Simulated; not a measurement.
ZrO2:

```
CELL_PARAMETERS angstrom
5.26000 0.00000 0.00000
0.00000 5.06800 0.00000
0.00000 0.00000 5.07700
ATOMIC_POSITIONS crystal
Zr 0.53000 0.73300 0.25000
Zr 0.47000 0.26700 0.75000
Zr 0.03000 0.26700 0.25000
Zr 0.97000 0.73300 0.75000
O 0.72900 0.46300 0.50000
O 0.27100 0.53700 0.00000
O 0.22900 0.53700 0.50000
O 0.77100 0.46300 0.00000
O 0.86100 0.93200 0.39400
O 0.13900 0.06800 0.89400
O 0.36100 0.06800 0.39400
O 0.63900 0.93200 0.89400
```

Measurements of this composition are mostly on another form, of space group No. 14.

```yaml
Program: an electronic-structure code
Task: relaxation of cell and atoms
Functional: PBE
Potentials_or_basis: built-in PAW
Cutoff: "420 eV (not typed: the program's choice for these potentials)"
k_mesh: 5 × 5 × 5
Occupations: fermi-dirac, width 0.05 eV
Spin: no spin polarisation
Hubbard_terms: Zr d U = 1 eV
```

At the start: volume 11.28 Å³/atom.

Where does the relaxation end?

It ends after 9 steps and the volume is 11.65 Å³/atom (+3.3 %); space group Pca2_1 (No. 29, to 0.05 Å).

The path:
| step | energy change (eV) | largest force (eV/Å) | volume (Å³) |
| --- | --- | --- | --- |
| 1 | 0.0000 | 0.2230 | 135.34 |
| 2 | -0.0747 | 0.0903 | 140.38 |
| 3 | -0.0842 | 0.0741 | 139.61 |
| 4 | -0.0833 | 0.0733 | 139.88 |
| 5 | -0.0872 | 0.0238 | 139.45 |
| 6 | -0.0868 | 0.0081 | 139.65 |
| 7 | -0.1089 | 0.0085 | 139.65 |
| 8 | -0.1082 | 0.0062 | 139.86 |
| 9 | -0.1089 | 0.0063 | 139.86 |

Final structure:
```yaml
crystal:
  lattice:
    - [5.32946, 0.00000, 0.00000]
    - [0.00000, 5.10825, 0.00000]
    - [0.00000, 0.00000, 5.13727]
  atoms:
    - { symbol: Zr, position: [0.53085, 0.73438, 0.24929] }
    - { symbol: Zr, position: [0.46915, 0.26562, 0.74929] }
    - { symbol: Zr, position: [0.03085, 0.26562, 0.24929] }
    - { symbol: Zr, position: [0.96915, 0.73438, 0.74929] }
    - { symbol: O, position: [0.72668, 0.46579, 0.49871] }
    - { symbol: O, position: [0.27332, 0.53421, 0.99871] }
    - { symbol: O, position: [0.22668, 0.53421, 0.49871] }
    - { symbol: O, position: [0.77332, 0.46579, 0.99871] }
    - { symbol: O, position: [0.86359, 0.93523, 0.39600] }
    - { symbol: O, position: [0.13641, 0.06477, 0.89600] }
    - { symbol: O, position: [0.36359, 0.06477, 0.39600] }
    - { symbol: O, position: [0.63641, 0.93523, 0.89600] }
```

Caveat: the plane-wave basis is chosen anew once the cell has moved, so the energies of steps on either side of that aren't comparable; the pressure holds a Pulay correction of +0.7 GPa for the finite cutoff.

The PBE+U cell relaxation behind this (12 atoms in its input) needed 55 s of wall time on 4 threads of Arm Neoverse V2, with a peak memory of 0.65 GiB. Command: `dft run input.yaml --threads 4 --pin off --max-ram 11264MiB --backend cpu --events-out ev --progress --plain --runs-dir out`. The host was shared with other jobs. The program was a development build.
